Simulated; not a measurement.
# IrO2: stress in a strained cell

IrO2 is deformed so: equal xx and yy strain of +2 %. What stress and forces result, by LAPW, PAW and all-electron datasets made for the crystal?

Program: an electronic-structure code. Level of theory: DFT PBEsol, scalar-relativistic. These are calculated values, not measurements.

**1. The system as given**

Symmetry: P4_2/mnm, No. 136, tetragonal system. Conventional cell: a = 4.499 Å, b = 4.499 Å, c = 3.146 Å, α = 90.00°, β = 90.00°, γ = 90.00°. Around Ir (site symmetry mmm) lie 6 O at 1.98 Å. Around O (site symmetry m2m) lie 3 Ir at 1.98 Å.

Coordinates:

```
Ir O
1.0
     4.49900    0.00000    0.00000
     0.00000    4.49900    0.00000
     0.00000    0.00000    3.14600
Ir O
2 4
Cartesian
  0.0000 0.0000 0.0000
  2.2495 2.2495 1.5730
  1.3992 1.3992 0.0000
  0.8503 3.6487 1.5730
  3.0998 3.0998 0.0000
  3.6487 0.8503 1.5730
```

Atoms are numbered in the order of the input: Ir1, Ir2, O3, O4, O5, O6.

**2. After the deformation**

Space group P4_2/mnm before, P4_2/mnm after.

**3. LAPW, all electrons**

The input, input.yaml:

```yaml
crystal:
  lattice:
    - [4.58898, 0.0, 0.0]
    - [0.0, 4.58898, 0.0]
    - [0.0, 0.0, 3.146]
  atoms:
    - { symbol: Ir, position: [0.0, 0.0, 0.0] }
    - { symbol: Ir, position: [0.5, 0.5, 0.5] }
    - { symbol: O, position: [0.311, 0.311, 0.0] }
    - { symbol: O, position: [0.189, 0.811, 0.5] }
    - { symbol: O, position: [0.689, 0.689, 0.0] }
    - { symbol: O, position: [0.811, 0.189, 0.5] }
kpoints:
  mp_grid: { grid: [8, 8, 11] }
  band_path:
    path:
      - [0.0, 0.0, 0.0]
      - [0.0, 0.5, 0.0]
      - [0.5, 0.5, 0.0]
      - [0.0, 0.0, 0.0]
      - [0.0, 0.0, 0.5]
      - [0.0, 0.5, 0.5]
      - [0.5, 0.5, 0.5]
      - [0.0, 0.0, 0.5]
      - [0.0, 0.5, 0.0]
    npoints: 5
scf:
  occupations: { method: fermi_dirac, width: 0.05 }
hamiltonian:
  xc: pbesol
  pseudopotentials: { kind: all_electron, lapw: { basis_error: 0.0005 } }
output:
  forces: true
  stress: true
  eigenvalues: true
```

Started as:

```console
$ dft run input.yaml --threads 2 --pin off --max-ram 8192MiB --backend cpu --events-out ev --progress --plain --runs-dir out
```

The log of the run, shortened:

```text
LAPW: plane waves up to 11.286 Å⁻¹, error target 5.0e-4 eV per atom; small_component_spin mean_spin; O in spheres of 0.866 Å, 8 of its electrons in bands, Dirac shells []; Ir in spheres of 1.129 Å, 49 of its electrons in bands, Dirac shells []
[...]
Pseudopotentials: kind: all_electron
Pseudopotential: Ir, LAPW, valence charge 49, Koelling and Harmon's equation, gaussian nucleus
Pseudopotential: O, LAPW, valence charge 8, Koelling and Harmon's equation, gaussian nucleus
Functional definition: PBEsol
[...]
Crystal: 6 atoms, lattice volume = 66.251 Å³
Basis set: ecut = 485.2971803919108 eV, 1591 PW (Γ), exchange–correlation at level 2
Bands: 78, of which v1, the nominal top of the filled ones, is band 65 counted from 1 (64 counted from 0)
Symmetry: 16 space group operations
Space group: P42/mnm (ITA 136), of the structure as read, at distance tolerance 4.0e-5 Å
k-points: 90 of 704
[...]
SCF iter   1: F=—  HF=-977944.771677 eV  |F-HF|=—  |Δ(HF+E_count)|=         —  Δρ=1.11e-1  dr2=8.19e0  ethr=6.30e-3  ⟨swp⟩=2.0  Hψ=44211  notcnv=0
[...]
the basis was enlarged: its passes take 2.3 MiB over the memory plan, 2 of 2 planned eigensolver slots
[...]
SCF iter   9: F=-977941.545394 eV  HF=-977941.545394 eV  |F-HF|=7.22e-9  |Δ(HF+E_count)|=   1.45e-7  Δρ=3.77e-6  dr2=2.96e-9  ethr=9.95e-11  ⟨swp⟩=3.0  Hψ=22138  notcnv=0
[...]
NSCF: frozen V_eff on 41 k-points
SCF converged after 9 iterations
Free energy (F): -977941.545394 eV
[...]
E sigma→0 (E₀):  -977941.532958 eV
Entropy (-TS):   -0.024873 eV (-4.145 meV/atom)
Fermi energy:    16.284499 eV
[...]
--- Forces (eV/Å), atoms counted from 1 ---
  atom   1  Ir     0.00000000    -0.00000000     0.00000000
  atom   2  Ir     0.00000000     0.00000000     0.00000000
  atom   3  O     -0.44051355    -0.44051355     0.00000000
  atom   4  O      0.44051355    -0.44051355     0.00000000
  atom   5  O      0.44051355     0.44051355     0.00000000
  atom   6  O     -0.44051355     0.44051355     0.00000000
[...]
--- Stress (GPa, compression-positive) ---
      -14.081790       0.000000       0.000000
        0.000000     -14.081790       0.000000
        0.000000       0.000000      -4.698186
  P = ⅓ Tr σ = -10.9539 GPa (-109.539 kbar)
--- Band table (eV; the first three rows and the last of 90) ---
[...]
```

It took 2.7 min on 2 threads of Intel Xeon Platinum 8488C (Sapphire Rapids), shared host; peak memory 1.7 GiB.

This run gives: pressure -10.95 GPa; no gap; largest force 0.623 eV/Å.

**4. PAW with frozen cores**

The input, input.yaml:

```yaml
crystal:
  lattice:
    - [4.58898, 0.0, 0.0]
    - [0.0, 4.58898, 0.0]
    - [0.0, 0.0, 3.146]
  atoms:
    - { symbol: Ir, position: [0.0, 0.0, 0.0] }
    - { symbol: Ir, position: [0.5, 0.5, 0.5] }
    - { symbol: O, position: [0.311, 0.311, 0.0] }
    - { symbol: O, position: [0.189, 0.811, 0.5] }
    - { symbol: O, position: [0.689, 0.689, 0.0] }
    - { symbol: O, position: [0.811, 0.189, 0.5] }
kpoints:
  mp_grid: { grid: [8, 8, 11] }
scf:
  occupations: { method: fermi_dirac, width: 0.05 }
hamiltonian:
  xc: pbesol
  pseudopotentials: { kind: paw }
output:
  forces: true
  stress: true
  eigenvalues: true
  efg: { contact_densities: true }
  write_density: true
  write_potential: true
  elf: true
  volumetric_format: npy
```

Started as:

```console
$ dft run input.yaml --threads 2 --pin off --max-ram 8192MiB --backend cpu --events-out ev --progress --plain --runs-dir out
```

The log of the run:

```text
Ir: output.efg is read without spin–orbit coupling, which moves field gradients at and beside such atoms by some per cent and up to a factor of two; PAW files take it under magnetization.noncollinear and magnetization.spin_orbit
Engine: dft
Pseudopotentials: kind: paw
Pseudopotential: Ir, paw, valence charge 17, recommended cutoff 420 eV (normal)
Pseudopotential: O, paw, valence charge 6, recommended cutoff 420 eV (normal)
Functional definition: PBEsol
  exchange = pbesol_x
  correlation = pbesol_c
Crystal: 6 atoms, lattice volume = 66.251 Å³
Basis set: ecut = 420 eV, 1283 PW (Γ), exchange–correlation on 64×64×48 points (8 copies of the dense FFT grid, shifted against one another)
Bands: 35, of which v1, the nominal top of the filled ones, is band 29 counted from 1 (28 counted from 0)
Symmetry: 16 space group operations
Space group: P42/mnm (ITA 136), of the structure as read, at distance tolerance 4.0e-5 Å
k-points: 90 of 704
Non-local potential: Ir, projectors of the file, l = 0: 3, l = 1: 2, l = 2: 2, l = 3: 1
Non-local potential: O, projectors of the file, l = 0: 2, l = 1: 2, l = 2: 1
PAW form: soft (Blöchl's): semilocal exchange-correlation on the pseudo side does not see the compensation charge
PAW frozen core: Ir, regenerated for the run's functional, and the local potential with it (the file was generated under x = pbe(κ = 0.804, μ = 0.2195149727645171), c = pbe(β = 0.06672455060314922))
PAW frozen core: O, regenerated for the run's functional, and the local potential with it (the file was generated under x = pbe(κ = 0.804, μ = 0.2195149727645171), c = pbe(β = 0.06672455060314922))
PAW one-centre angular grid: Ir, 590 points (default); XC on 64 Gauss nodes
PAW one-centre angular grid: O, 110 points (default); XC on 64 Gauss nodes
Initial density: superposition of atomic densities (neutral atoms: chi_scale 0, normalization atom), corrected by the library's trained network
Initial wavefunctions: pseudopotential atomic-orbital guess
Functional: x = pbesol(κ = 0.804, μ = 0.12345679012345678), c = pbesol(β = 0.046)
SCF iter   1: F=—  HF=-25836.395543 eV  |F-HF|=—  |Δ(HF+E_count)|=         —  Δρ=1.95e-2  dr2=1.99e-1  ethr=1.77e-3  ⟨swp⟩=5.9  Hψ=11923  notcnv=0  defer=12
preconditioner: auto → LDOS  [metal: Δε(μ)=0.011 eV  Ē_g=10.707 eV  σ=0.050 eV  W_gap=0.06  n_scr=18 (ndim 8)  ℏωp=29.6 eV  f_vac=0.039  D(μ)=3.02/eV (n_scr^D=30)  β→1.0]
SCF iter   2: F=—  HF=-25836.359936 eV  |F-HF|=—  |Δ(HF+E_count)|=   3.56e-2  Δρ=1.14e-2  dr2=3.07e-2  ethr=3.44e-4  ⟨swp⟩=2.0  Hψ=6150  notcnv=0  defer=65
SCF iter   3: F=—  HF=-25836.352065 eV  |F-HF|=—  |Δ(HF+E_count)|=   7.87e-3  Δρ=3.65e-3  dr2=7.27e-3  ethr=5.29e-5  ⟨swp⟩=2.0  Hψ=5439  notcnv=0  defer=65
SCF iter   4: F=—  HF=-25836.350837 eV  |F-HF|=—  |Δ(HF+E_count)|=   1.23e-3  Δρ=1.00e-3  dr2=5.75e-4  ethr=1.25e-5  ⟨swp⟩=2.4  Hψ=4944  notcnv=0  defer=65
SCF iter   5: F=—  HF=-25836.350692 eV  |F-HF|=—  |Δ(HF+E_count)|=   1.44e-4  Δρ=1.58e-4  dr2=1.07e-5  ethr=9.91e-7  ⟨swp⟩=2.1  Hψ=4612  notcnv=0  defer=65
SCF iter   6: F=—  HF=-25836.350540 eV  |F-HF|=—  |Δ(HF+E_count)|=   1.52e-4  Δρ=2.48e-5  dr2=1.83e-7  ethr=1.85e-8  ⟨swp⟩=2.3  Hψ=5080  notcnv=0  defer=65
SCF iter   7: F=-25836.350540 eV  HF=-25836.350540 eV  |F-HF|=3.33e-9  |Δ(HF+E_count)|=   1.11e-7  Δρ=5.03e-6  dr2=1.06e-8  ethr=1.72e-10  ⟨swp⟩=11.4  Hψ=20528  notcnv=0
SCF 1 converged in 7 iterations: F = -25836.350540 eV  dr2 = 1.06e-8
SCF converged after 7 iterations
Free energy (F): -25836.350540 eV
Harris-Foulkes:  -25836.350540 eV  (|F-HF|=3.33e-9)
Internal energy: -25836.325658 eV  (E = F + TS)
E sigma→0 (E₀):  -25836.338099 eV
Entropy (-TS):   -0.024882 eV (-4.147 meV/atom)
Fermi energy:    13.605301 eV
--- Per-component energies (eV) ---
  E_band       = -501.502226
  E_kinetic    = 1933.040373
  E_local      = -4585.352467  (includes V_loc(G=0)·N_el)
  E_nonlocal   = 345.976632
  E_hartree    = 1688.445963
  E_xc         = -816.373144
  E_vxc        = -962.845447  (∫ρ·V_xc dr)
  E_paw        = -18785.215580  (= ΣΔE_a)
  E_vpaw       = -609.218773  (= ΣTr[D̂ρ^β])
  E_aug_tail   = 0.009916  (compensation charges beyond the density's cutoff)
  E_ewald      = -5617.529072
  E_core_change = 0.671721  (= ΣΔE_core)
  E_smearing   = -0.024882  (= −TS)
  E_closure    = 0.000000  (closes the sum)
  Σ components = -25836.350540   (vs F -25836.350540, Δ=0.00e0)
--- Forces (eV/Å), atoms counted from 1 ---
  atom   1  Ir     0.00000000    -0.00000000     0.00000000
  atom   2  Ir     0.00000000     0.00000000     0.00000000
  atom   3  O     -0.43724067    -0.43724067     0.00000000
  atom   4  O      0.43724067    -0.43724067     0.00000000
  atom   5  O      0.43724067     0.43724067     0.00000000
  atom   6  O     -0.43724067     0.43724067     0.00000000
  max |Σ_I F_I| component: 1.67e-16 eV/Å
--- Stress (GPa, compression-positive) ---
      -14.144619       0.000000       0.000000
        0.000000     -14.144619       0.000000
        0.000000       0.000000      -4.826345
  P = ⅓ Tr σ = -11.0385 GPa (-110.385 kbar)
--- PAW observables at the nuclei: V_zz in 10²¹ V/m², potentials from the cell's mean, atoms counted from 1 ---
  atom   1  Ir V_zz =   -17.337000   η = 0.6646   by run symmetry: allowed
            electrostatic potential = -15782.142013 V   contact ρ = 11151998.641080 e/Å³
  atom   2  Ir V_zz =   -17.337000   η = 0.6646   by run symmetry: allowed
            electrostatic potential = -15782.142013 V   contact ρ = 11151998.641080 e/Å³
  atom   3  O  V_zz =    -9.856408   η = 0.2599   by run symmetry: allowed
            electrostatic potential = -628.261892 V   contact ρ = 2143.376358 e/Å³
  atom   4  O  V_zz =    -9.856408   η = 0.2599   by run symmetry: allowed
            electrostatic potential = -628.261892 V   contact ρ = 2143.376358 e/Å³
  atom   5  O  V_zz =    -9.856408   η = 0.2599   by run symmetry: allowed
            electrostatic potential = -628.261892 V   contact ρ = 2143.376358 e/Å³
  atom   6  O  V_zz =    -9.856408   η = 0.2599   by run symmetry: allowed
            electrostatic potential = -628.261892 V   contact ρ = 2143.376358 e/Å³
--- Band table (eV; the first three rows and the last of 90) ---
  k-point 0: bands = ["-79.7345", "-79.7333", "-36.6595", "-36.6595", "-36.5884", "-36.5759", "-36.4359", "-36.4359", "-7.3293", "-6.1798", "-5.1185", "-5.1185", "3.9785", "4.2581", "5.7249", "5.7249", "6.0067", "8.6525", "8.7297", "8.7297", "10.0601", "10.7256", "10.7256", "11.0461", "11.0698", "11.2851", "11.2851", "11.4751", "11.6719", "14.0941", "14.7733", "17.3328", "17.7947", "17.7947", "19.0172"]
  k-point 1: bands = ["-79.7343", "-79.7331", "-36.6588", "-36.6588", "-36.5974", "-36.5855", "-36.4347", "-36.4347", "-7.2465", "-6.1294", "-5.1673", "-5.1673", "4.0955", "4.3470", "5.7842", "5.7842", "6.0933", "8.3001", "8.8043", "8.8043", "9.5179", "10.1986", "10.1986", "11.1090", "11.4278", "11.5136", "11.5738", "11.8165", "11.8165", "14.3046", "14.6843", "17.5260", "17.5553", "17.5553", "18.9273"]
  k-point 2: bands = ["-79.7336", "-79.7326", "-36.6569", "-36.6569", "-36.6215", "-36.6111", "-36.4313", "-36.4313", "-7.0137", "-5.9991", "-5.2955", "-5.2955", "4.4326", "4.5941", "5.9534", "5.9534", "6.3509", "7.5359", "8.6115", "8.9627", "8.9627", "9.5487", "9.5487", "11.0547", "11.3095", "11.6907", "11.8562", "12.5061", "12.5061", "14.4289", "14.8112", "17.0471", "17.0471", "17.6381", "19.0679"]
  k-point 89: bands = ["-79.7310", "-79.7310", "-36.6959", "-36.6959", "-36.6512", "-36.6512", "-36.4206", "-36.4206", "-5.7754", "-5.7754", "-5.7714", "-5.7714", "5.5265", "5.5265", "5.9705", "5.9705", "6.3533", "6.3533", "7.9504", "7.9504", "9.4783", "9.4783", "10.2527", "10.2527", "11.9380", "11.9380", "12.3096", "12.3096", "13.1994", "13.1994", "16.0138", "16.0138", "16.3994", "16.3994", "22.6645"]
```

It took 9.1 s on 2 threads of Intel Xeon Platinum 8488C (Sapphire Rapids), shared host; peak memory 0.54 GiB.

In short: pressure -11.04 GPa; no gap; largest force 0.618 eV/Å; Vzz Ir1 -17.34 (η = 0.66), O3 -9.86 (η = 0.26) (10²¹ V/m²).

Density in a lattice plane of the grid's cell (edges 4.59 and 4.59 Å, at 0.000 of the third edge), which holds Ir and O.

Ten even steps from '0' (0.04 e/Å³) to '9' (9.00 e/Å³):
```
998521000000000000002479
775310000000000000001246
432100000000000011100123
111000000000001233211001
000000000000012466421000
000000000000013677631000
000000000000013577631000
000000000000001344310000
000000000000000111100000
000000000000000000000000
000000111100000000000000
000001344310000000000000
000013677531000000000000
000013677631000000000000
000012466421000000000000
110011233210000000000011
432100111000000000000123
764210000000000000001357
997420000000000000012589
999621000000000000012699
```
Columns run along the first of these edges and rows up along the second, over one cell in 24 and 20 even steps from the bottom left corner. Atoms in the plane (fractional): Ir at (0.00, 0.00), O at (0.31, 0.31), O at (0.69, 0.69).

ELF in the same plane.

Values, 12 rows by 12 columns:
```
0.66 0.74 0.62 0.35 0.11 0.02 0.08 0.32 0.38 0.25 0.28 0.56
0.63 0.62 0.41 0.21 0.05 0.04 0.40 0.76 0.81 0.74 0.32 0.28
0.30 0.35 0.21 0.07 0.02 0.10 0.60 0.82 0.63 0.71 0.74 0.25
0.13 0.11 0.05 0.02 0.03 0.10 0.51 0.74 0.40 0.63 0.81 0.38
0.04 0.02 0.04 0.10 0.10 0.07 0.24 0.64 0.74 0.82 0.76 0.32
0.02 0.08 0.40 0.60 0.51 0.24 0.09 0.24 0.51 0.60 0.40 0.08
0.04 0.32 0.76 0.82 0.74 0.64 0.24 0.07 0.10 0.10 0.04 0.02
0.13 0.38 0.81 0.63 0.40 0.74 0.51 0.10 0.03 0.02 0.05 0.11
0.30 0.25 0.74 0.71 0.63 0.82 0.60 0.10 0.02 0.07 0.21 0.35
0.63 0.28 0.32 0.74 0.81 0.76 0.40 0.04 0.05 0.21 0.41 0.62
0.66 0.56 0.28 0.25 0.38 0.32 0.08 0.02 0.11 0.35 0.62 0.74
0.27 0.66 0.63 0.30 0.13 0.04 0.02 0.04 0.13 0.30 0.63 0.66
```
Columns run along the first of these edges and rows up along the second, over one cell in 12 and 12 even steps from the bottom left corner. Atoms in the plane (fractional): Ir at (0.00, 0.00), O at (0.31, 0.31), O at (0.69, 0.69).

Both are smooth fields of the valence electrons: close to the nuclei they are not physical.

Maxima of ELF outside the ion cores: 0.85 beside O, off the lines to its neighbours, 0.6 Å from O; 0.83 in the shell around O, 0.6 Å from O.

(Continued in part 2 of 2.)
